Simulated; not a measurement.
Crystal: BaO2.

```xyz
3
Lattice="-1.9008 1.9008 3.3893 1.9008 -1.9008 3.3893 1.9008 1.9008 -3.3893" Properties=species:S:1:pos:R:3 pbc="T T T"
Ba    0.0000    0.0000    0.0000
O     0.0000    0.0000    4.1302
O     0.0000    0.0000    2.6484
```

- Program: an electronic-structure code
- Task: relaxation of cell and atoms
- Functional: BLYP
- Dispersion: D4
- Potentials or basis: built-in PAW
- Cutoff: 420 eV (not typed: the program's choice for these potentials)
- k mesh: 10 × 10 × 10
- Occupations: fermi-dirac, width 0.05 eV
- Spin: no spin polarisation

At the start: volume 16.33 Å³/atom.

Where does the relaxation end?

It ends after 7 steps and the volume is 17.04 Å³/atom (+4.4 %); space group I4/mmm (No. 139, to 0.05 Å).

Step by step:
```csv
step,energy change (eV),largest force (eV/Å),volume (Å³)
1,0.0000,0.5736,48.98
2,-0.0191,0.1134,51.08
3,-0.0202,0.0007,50.96
4,-0.0203,0.0017,50.97
5,-0.0287,0.0013,50.97
6,-0.0283,0.0009,51.13
7,-0.0290,0.0007,51.13
```

Final structure:
```
Ba O
1.0
    -1.92317    1.92317    3.45579
     1.92317   -1.92317    3.45579
     1.92317    1.92317   -3.45579
Ba O
1 2
Cartesian
  0.0000 0.0000 0.0000
  0.0000 0.0000 4.2132
  0.0000 0.0000 2.6984
```

Caveat: the plane-wave basis is chosen anew once the cell has moved, so the energies of steps on either side of that aren't comparable; the pressure holds a Pulay correction of +0.6 GPa for the finite cutoff; the PAW data sets come from PBE, with cores solved anew for the run's functional, which leaves a small shift of forces and pressure.

A run of the BLYP+D4 cell relaxation behind this (3 atoms in its input) took 31 s of wall time on one thread of Intel Xeon at 2.3 GHz, with a peak memory of 0.42 GiB. The command was `dft run input.yaml --threads 1 --pin off --max-ram 3584MiB --backend cpu --events-out ev --progress --plain --runs-dir out`. The host was shared, and the program was a development build.
